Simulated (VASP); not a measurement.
A run of VASP 6.6.1:

Contents of INCAR:

```
SYSTEM = MgZnO2
ALGO = Fast
EDIFF = 1E-6
ENCUT = 520
GGA = PE
ISIF = 2
ISMEAR = 0
ISYM = 0
LASPH = .TRUE.
LCHARG = .TRUE.
LELF = .TRUE.
LREAL = Auto
LVHAR = .TRUE.
LWAVE = .FALSE.
NBANDS = 66
NELM = 100
PREC = Accurate
SIGMA = 0.1
```

File KPOINTS:

```
Automatic mesh
0
Gamma
  2 2 2
  0.5 0.5 0.5
```

Contents of POSCAR:

```
MgZnO2
1.0
   -1.6528506063     -2.8628212273      5.2091000000
   -1.6528506063     -2.8628212273     -5.2091000000
    6.6114024249     -0.0000000001      0.0000000000
Mg Zn O
4 4 8
Direct
    0.4150366667      0.9182966667      0.8333333333
    0.4150366667      0.9182966667      0.3333333333
    0.9150366667      0.4182966667      0.8333333333
    0.9150366667      0.4182966667      0.3333333333
    0.3349253333      0.3317413333      0.1666666667
    0.3349253333      0.3317413333      0.6666666667
    0.8349253333      0.8317413333      0.1666666667
    0.8349253333      0.8317413333      0.6666666667
    0.6080326667      0.7253006667      0.8333333333
    0.6080326667      0.7253006667      0.3333333333
    0.1080326667      0.2253006667      0.8333333333
    0.1080326667      0.2253006667      0.3333333333
    0.5280053333      0.1386613333      0.1666666667
    0.5280053333      0.1386613333      0.6666666667
    0.0280053333      0.6386613333      0.1666666667
    0.0280053333      0.6386613333      0.6666666667
```

Potentials or basis: VASP PAW PBE potentials, release 64 (Mg, Zn, O).

Launch:

```bash
$ cat potpaw_PBE.64/Mg/POTCAR potpaw_PBE.64/Zn/POTCAR potpaw_PBE.64/O/POTCAR > POTCAR
$ mpirun -np 1 vasp_std > vasp.out
```

Hardware: 1 thread of Intel(R) Xeon(R) 6975P-C (Granite Rapids), with other jobs on the host.

Task: How long does it take, and how much memory?

Result: Wall time 52 s on 1 thread of Intel(R) Xeon(R) 6975P-C (Granite Rapids) (shared host), peak memory 0.34 GiB. Counts: scf iterations 17, k points 4.
